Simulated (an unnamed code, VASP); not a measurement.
# Fe2Si in VASP and in the unnamed code

```
Fe Si
1.0
     3.92638    0.00000    0.00000
    -1.96319    3.40035    0.00000
     0.00000    0.00000    4.83280
Fe Si
4 2
Direct
  0.00000 0.00000 0.00000
  0.00000 0.00000 0.50000
  0.33333 0.66667 0.82218
  0.66667 0.33333 0.17782
  0.33333 0.66667 0.31979
  0.66667 0.33333 0.68021
```

Alike in both runs: functional PBE; k mesh 6 × 6 × 4; occupations gaussian, width 0.1 eV; collinear spin.

The unnamed code relaxed the structure, and its values are those at the end. VASP's run is a single point on that final structure, the one shown.

```csv
,VASP,unnamed code
version,VASP 6.6.1,unnamed code
potentials or method,"VASP PAW PBE potentials, release 64 (Fe, Si)","scalar-relativistic, plane waves, PAW"
plane-wave cutoff (eV),520,420
valence electrons in the cell,40,72
```

|  | VASP | unnamed code | unnamed code less VASP |
| --- | --- | --- | --- |
| gap on the k mesh at the Fermi level (eV) | none | none | - |
| pressure (GPa) | 0.0 | 0.0 | -0.02 |
| rms of the force components (eV/Å) | 0.007 | 0.002 | -0.0049 |
| net moment per atom (μB) | 0.68 | 0.68 | -0.002 |
| size of the moment on the site where the two differ most (μB) | 0.19 | 0.21 | +0.022 |

Site moments also hang on the region over which each program counts them. A gap of «none» marks a metal or a gap that the smearing closes. The functional is the same, so the differences come from potentials, cutoffs and numerics. The two sets of potentials don't hold the same shells in valence.

Cost of the runs:

|  | VASP | unnamed code |
| --- | --- | --- |
| wall time | not given | 58 s |
| run on | 1 core | 1 thread |
| processor | AMD EPYC 7R13 (Zen 3) | Intel Xeon 6975P-C (Granite Rapids) |
| launch command | `mpirun -np 1 vasp_std > vasp.out` | `dft run input.yaml --threads 1 --pin off --max-ram 2560MiB --backend cpu --events-out ev --progress --plain --runs-dir out` |

Each time is that of a single run on a shared host, so it is rough. The unnamed code's time covers its whole relaxation, of 8 steps. The unnamed code was a development build.
